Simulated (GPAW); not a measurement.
ZnS2:

```
Zn S
1.0
     5.94543    0.00000    0.00000
     0.00000    5.94543    0.00000
     0.00000    0.00000    5.94543
Zn S
4 8
Direct
  0.00000 0.00000 0.00000
  0.00000 0.50000 0.50000
  0.50000 0.00000 0.50000
  0.50000 0.50000 0.00000
  0.39975 0.39975 0.39975
  0.60025 0.89975 0.10025
  0.10025 0.60025 0.89975
  0.89975 0.10025 0.60025
  0.60025 0.60025 0.60025
  0.39975 0.10025 0.89975
  0.89975 0.39975 0.10025
  0.10025 0.89975 0.39975
```

The cell comes from a database or a generator and needn't be the stable form of this composition.

```yaml
Program: GPAW 26.7.0
Task: relaxation of cell and atoms
Functional: PBEsol
Potentials_or_basis: PAW data sets generated in the run's folder for this functional
Cutoff: 600 eV
Basis: pw
k_mesh: 3 × 3 × 3
Occupations: fermi-dirac, width 0.05 eV
Spin: no spin polarisation
```

At the start: pressure -1.9 GPa; volume 17.51 Å³/atom.

Task: Where does the relaxation end?

Result: Over 8 steps the energy falls by 4.3 meV/atom and the volume is 16.99 Å³/atom (-3.0 %); space group Pa-3 (No. 205, to 0.05 Å).

Step by step:
| step | energy change (eV) | largest force (eV/Å) | pressure (GPa) | volume (Å³) |
| --- | --- | --- | --- | --- |
| 1 | 0.0000 | 0.2863 | -1.86 | 210.16 |
| 2 | -0.0088 | 0.1702 | -1.98 | 210.01 |
| 3 | -0.0193 | 0.0497 | -2.11 | 209.48 |
| 4 | -0.0224 | 0.0980 | -2.04 | 209.10 |
| 5 | -0.0350 | 0.2014 | -1.52 | 207.26 |
| 6 | -0.0444 | 0.1962 | -0.80 | 205.39 |
| 7 | -0.0505 | 0.0910 | -0.10 | 204.02 |
| 8 | -0.0517 | 0.0132 | 0.04 | 203.94 |

Final structure:
```
Zn S
1.0
     5.88617   -0.00001   -0.00001
    -0.00001    5.88617   -0.00001
    -0.00001   -0.00001    5.88617
Zn S
4 8
Direct
  0.00000 0.00000 0.00000
  0.00000 0.50000 0.50000
  0.50000 0.00000 0.50000
  0.50000 0.50000 0.00000
  0.39808 0.39808 0.39808
  0.60193 0.89808 0.10192
  0.10192 0.60193 0.89808
  0.89808 0.10192 0.60193
  0.60192 0.60192 0.60192
  0.39807 0.10192 0.89808
  0.89808 0.39807 0.10192
  0.10192 0.89808 0.39807
```

Caveat: the real-space grid changes only in steps as the cell moves.

Cost: the PBEsol cell relaxation behind this (12 atoms in its input) took 4.2 min on one thread of AMD EPYC 9R45 (Zen 5). The host was shared with other jobs, which can slow a run.
